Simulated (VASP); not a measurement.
# SiC (Moissanite 3C) (F-43m) in VASP: settings compared, part 2 of 2

VASP 6.6.1. The steps go on from the part before.

## (4) Band structure, PBE0

POSCAR

```
SiC
1.0
    0.0000000000      2.1790000000      2.1790000000
    2.1790000000      0.0000000000      2.1790000000
    2.1790000000      2.1790000000      0.0000000000
Si C
1 1
Direct
    0.0000000000      0.0000000000      0.0000000000
    0.7500000000      0.7500000000      0.7500000000
```

INCAR.step1

```
ALGO = Normal
EDIFF = 1E-5
ENCUT = 520
GGA = PE
ISIF = 2
ISMEAR = 0
KPAR = 4
LASPH = T
LCHARG = F
LREAL = F
LWAVE = T
NELM = 80
PREC = Accurate
SIGMA = 0.02
```

INCAR.step2

```
AEXX = 0.25
ALGO = Normal
EDIFF = 1E-7
ENCUT = 520
GGA = PE
HFRCUT = -1
ISIF = 2
ISMEAR = 0
ISTART = 1
KPAR = 4
LASPH = T
LCHARG = F
LHFCALC = T
LREAL = F
LWAVE = F
NELM = 80
PREC = Accurate
PRECFOCK = Fast
SIGMA = 0.02
```

KPOINTS

```
k-points
0
Gamma
  8 8 8
```

KPOINTS_OPT

```
path GXWKGLUWLK,UX
8
line-mode
reciprocal
 0.0000000000  0.0000000000  0.0000000000  G
 0.5000000000  0.0000000000  0.5000000000  X

 0.5000000000  0.0000000000  0.5000000000  X
 0.5000000000  0.2500000000  0.7500000000  W

 0.5000000000  0.2500000000  0.7500000000  W
 0.3750000000  0.3750000000  0.7500000000  K

 0.3750000000  0.3750000000  0.7500000000  K
 0.0000000000  0.0000000000  0.0000000000  G

 0.0000000000  0.0000000000  0.0000000000  G
 0.5000000000  0.5000000000  0.5000000000  L

 0.5000000000  0.5000000000  0.5000000000  L
 0.6250000000  0.2500000000  0.6250000000  U

 0.6250000000  0.2500000000  0.6250000000  U
 0.5000000000  0.2500000000  0.7500000000  W

 0.5000000000  0.2500000000  0.7500000000  W
 0.5000000000  0.5000000000  0.5000000000  L

 0.5000000000  0.5000000000  0.5000000000  L
 0.3750000000  0.3750000000  0.7500000000  K

 0.6250000000  0.2500000000  0.6250000000  U
 0.5000000000  0.0000000000  0.5000000000  X
```

Potentials or basis: VASP PAW PBE potentials, release 64 (Si, C).

Launch:

```
$ cat potpaw_PBE.64/Si/POTCAR potpaw_PBE.64/C/POTCAR > POTCAR
$ cp INCAR.step1 INCAR
$ mpirun -np 4 vasp_std > vasp.out
$ cp INCAR.step2 INCAR
$ mpirun -np 4 vasp_std > vasp.out
```

OUTCAR:

```text
AEXX = 0.25
   EDIFF = 1E-7
   ENCUT = 520
   GGA = PE
   ISIF = 2
   ISMEAR = 0
   ISTART = 1
   LASPH = T
   LHFCALC = T
   LREAL = F
   NELM = 80
   PREC = Accurate
   PRECFOCK = Fast

 ion  position               nearest neighbor table
   1  0.000  0.000  0.000-   2 1.89   2 1.89   2 1.89   2 1.89
   2  0.750  0.750  0.750-   1 1.89   1 1.89   1 1.89   1 1.89

  LATTYP: Found a face centered cubic cell.
 ALAT       =     4.3580000000

  Lattice vectors:
[... 458 lines left out ...]

 [... further k-points ...]

------------------------ aborting loop because EDIFF is reached ----------------------------------------

  FORCE on cell =-STRESS in cart. coord.  units (eV):
  Direction    XX          YY          ZZ          XY          YZ          ZX
  --------------------------------------------------------------------------------------
  -------------------------------------------------------------------------------------
  Total       -0.2534051     -0.2534051     -0.2534051      0.0000000      0.0000000      0.0000000
  in kB      -19.6211396    -19.6211396    -19.6211396      0.0000000      0.0000000      0.0000000
  external PRESSURE =     -19.6211396 kB  Pullay stress =       0.0000000 kB

 VOLUME and BASIS-vectors are now :
 -----------------------------------------------------------------------------
  energy-cutoff  :      520.00
  volume of cell :       20.69
      direct lattice vectors                 reciprocal lattice vectors
     0.000000000  2.179000000  2.179000000    -0.229463056  0.229463056  0.229463056
     2.179000000  0.000000000  2.179000000     0.229463056 -0.229463056  0.229463056
     2.179000000  2.179000000  0.000000000     0.229463056  0.229463056 -0.229463056

 POSITION                                       TOTAL-FORCE (eV/Angst)
 -----------------------------------------------------------------------------------
      0.00000      0.00000      0.00000        -0.000000     -0.000000     -0.000000
      3.26850      3.26850      3.26850         0.000000      0.000000      0.000000
 -----------------------------------------------------------------------------------
    total drift:                               -0.000001      0.000000     -0.000000

  FREE ENERGIE OF THE ION-ELECTRON SYSTEM (eV)
  ---------------------------------------------------
  free  energy   TOTEN  =       -18.4712961324 eV

  energy  without entropy=      -18.4712961324  energy(sigma->0) =      -18.47129613
```

OSZICAR.step1:

```text
N       E                     dE             d eps       ncg     rms          rms(c)
DAV:   1     0.353001757255E+01    0.35300E+01   -0.41452E+03   488   0.843E+02
DAV:   2    -0.165949874954E+02   -0.20125E+02   -0.18951E+02   696   0.104E+02
DAV:   3    -0.169114464483E+02   -0.31646E+00   -0.31646E+00   504   0.162E+01
DAV:   4    -0.169125032645E+02   -0.10568E-02   -0.10568E-02   768   0.105E+00
DAV:   5    -0.169125034533E+02   -0.18880E-06   -0.18880E-06   504   0.129E-02    0.881E+00
DAV:   6    -0.151179920776E+02    0.17945E+01   -0.76069E+00   480   0.157E+01    0.388E+00
DAV:   7    -0.150640095279E+02    0.53983E-01   -0.34403E-01   728   0.416E+00    0.178E+00
DAV:   8    -0.150562624067E+02    0.77471E-02   -0.18876E-02   472   0.126E+00    0.163E-01
DAV:   9    -0.150565526501E+02   -0.29024E-03   -0.79117E-04   720   0.243E-01    0.105E-01
DAV:  10    -0.150566636360E+02   -0.11099E-03   -0.21054E-04   640   0.115E-01    0.222E-02
DAV:  11    -0.150566644203E+02   -0.78435E-06   -0.42777E-05   552   0.404E-02
   1 F= -.15056664E+02 E0= -.15056664E+02  d E =-.188570E-14
```

Hardware: 4 MPI ranks of Intel Xeon Platinum 8488C (Sapphire Rapids), shared host.

Results:

```
Free energy             : -18.4713 eV
Pressure                : -2.0 GPa
Band gap on the k mesh  : 2.95 eV, indirect (least direct gap 6.47 eV)
Band gap along the path : 2.95 eV, indirect (least direct gap 6.47 eV)
```

Levels at the corners of the path, in eV from the valence-band top:
```
point  band 1  band 2  band 3  band 4  band 5  band 6  band 7  band 8
    Γ  -17.04    0.00    0.00    0.00    8.28    9.33    9.33    9.33
    X  -11.63   -8.59   -3.51   -3.51    2.95    6.11   16.72   16.75
    X  -11.63   -8.59   -3.51   -3.51    2.95    6.11   16.72   16.74
    W  -11.38   -7.73   -5.49   -5.10    7.10   11.69   11.81   11.81
    W  -11.38   -7.73   -5.49   -5.10    7.10   11.69   11.81   11.81
    K  -11.63   -8.01   -6.08   -2.86    4.83    9.84   14.30   15.00
    K  -11.63   -8.01   -6.08   -2.86    4.83    9.84   14.30   14.98
    Γ  -17.04    0.00    0.00    0.00    8.28    9.33    9.33    9.33
    Γ  -17.04    0.00    0.00    0.00    8.28    9.33    9.33    9.33
    L  -13.19   -9.41   -1.16   -1.16    7.38    9.23    9.23   12.32
    L  -13.19   -9.41   -1.16   -1.16    7.38    9.23    9.23   12.32
    U  -11.63   -8.01   -6.08   -2.86    4.83    9.84   14.30   15.00
    U  -11.63   -8.01   -6.08   -2.86    4.83    9.84   14.30   14.99
    W  -11.38   -7.73   -5.49   -5.10    7.10   11.69   11.81   11.81
    W  -11.38   -7.73   -5.49   -5.10    7.10   11.69   11.81   11.81
    L  -13.19   -9.41   -1.16   -1.16    7.38    9.23    9.23   12.32
    L  -13.19   -9.41   -1.16   -1.16    7.38    9.23    9.23   12.32
    K  -11.63   -8.01   -6.08   -2.86    4.83    9.84   14.30   14.99
    U  -11.63   -8.01   -6.08   -2.86    4.83    9.84   14.30   14.98
    X  -11.63   -8.59   -3.51   -3.51    2.95    6.11   16.72   16.81
```

Caveat: the PAW data sets were made with another functional, which shifts forces and pressure a little.

## (5) The runs side by side

| level | screening parameter | exchange at q = 0 | gap on the mesh (eV) | pressure (GPa) |
| --- | --- | --- | --- | --- |
| HSE06 | 0.2 1/A | - | 2.25 | -1.8 |
| HSE03 | - | - | 2.03 | -1.4 |
| PBE0 | - | truncated | 2.95 | -2.0 |

Alike in all rows: task band structure; potentials or basis VASP PAW PBE potentials, release 64 (Si, C); no spin polarisation; cell as given; k mesh 8 × 8 × 8; cutoff (eV) 520; smearing gaussian 0.02 eV.

On the cell as given the gap runs from 2.03 eV (HSE03) to 2.95 eV (PBE0). The pressure there spans -2.0 GPa (PBE0) to -1.4 GPa (HSE03); a positive pressure means that this level wants a larger cell, a negative one a smaller.

Caveats: the PAW data sets were made with another functional, which shifts forces and pressure a little.

Absolute energies hang on the potentials; compare differences alone.

## (6) Against experiment

Step 2. Against the measured gap of SiC, 2.4 eV (indirect; quoted in “Insight into the structural, elastic and electronic properties of a new orthorhombic 6O-SiC polytype”, 2020, pmc:7200658), the calculated 2.25 eV is off by -0.15 eV. The value is that of HSE06, without temperature or zero-point motion.

Step 3. Against the measured gap of SiC, 2.4 eV (indirect; quoted in “Insight into the structural, elastic and electronic properties of a new orthorhombic 6O-SiC polytype”, 2020, pmc:7200658), the calculated 2.03 eV is off by -0.37 eV. The value is that of HSE03, without temperature or zero-point motion.

Step 4. Against the measured gap of SiC, 2.4 eV (indirect; quoted in “Insight into the structural, elastic and electronic properties of a new orthorhombic 6O-SiC polytype”, 2020, pmc:7200658), the calculated 2.95 eV is off by +0.55 eV. The value is that of PBE0, without temperature or zero-point motion.
